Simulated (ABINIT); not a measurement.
Runs of ABINIT 10.8.3 (patched build) on CuI (Marshite). Symmetry: F-43m, No. 216, cubic system. Conventional cell: a = 6.063 Å, b = 6.063 Å, c = 6.063 Å, α = 90.00°, β = 90.00°, γ = 90.00°. Around I (site symmetry -43m) lie 4 Cu at 2.63 Å. Around Cu (site symmetry -43m) lie 4 I at 2.63 Å. 

| task | level | potentials or basis | k mesh | cutoff (eV) | fine-grid cutoff | gap on the mesh (eV) | V0 of scaled cells (Å³/atom) | B0 (GPa) |
| --- | --- | --- | --- | --- | --- | --- | --- | --- |
| equation of state | PBE+D3 | JTH PAW PBE v2.0 | 8 × 8 × 8 | 707 | 1306.15 eV | - | 27.16 | 46 |
| equation of state | PBE+D3(BJ) | JTH PAW PBE v2.0 | 8 × 8 × 8 | 707 | 1306.15 eV | - | (a) | 46 |
| single point | PBE | JTH PAW PBE v2.0 | 8 × 8 × 8 | 707 | 1306.15 eV | 1.11 | - | - |
| single point | LDA | JTH PAW LDA v2.0 | 6 × 6 × 6 | 544 | 1088.46 eV | 0.93 | - | - |
| single point | LDA | JTH PAW LDA v2.0 | 5 × 5 × 5 | 544 | 1088.46 eV | 0.93 | - | - |

Alike in all rows: no spin polarisation; cell as given; smearing fermi-dirac 0.05 eV.

Task: Fill in the values left out.

Result: (a) 26.92.

Caveats: spin-orbit coupling is left out, which moves the levels of the heavy elements (some runs); pressures at fixed basis lie under the slope of the energies (some runs); the run has no spin polarisation (some runs); an odd mesh through Γ misses points on the zone boundary, where band edges often lie (some runs).

A k mesh can miss the band edges, and the runs leave out spin-orbit coupling on I.

Not every run made on this cell is shown here.

Wall-clock times with 2 atoms in the input: LDA single point (2 runs), 13 to 18 s each; PBE single point, 50 s; PBE+D3(BJ) equation of state, 3.9 min; PBE+D3 equation of state, 4.4 min. They ran on one thread of various Arm Neoverse and Intel Xeon processors. Launch command: `abinit run.abi > log 2>&1`. Each time covers all that its run computed. The hosts were shared, so the times are rough.
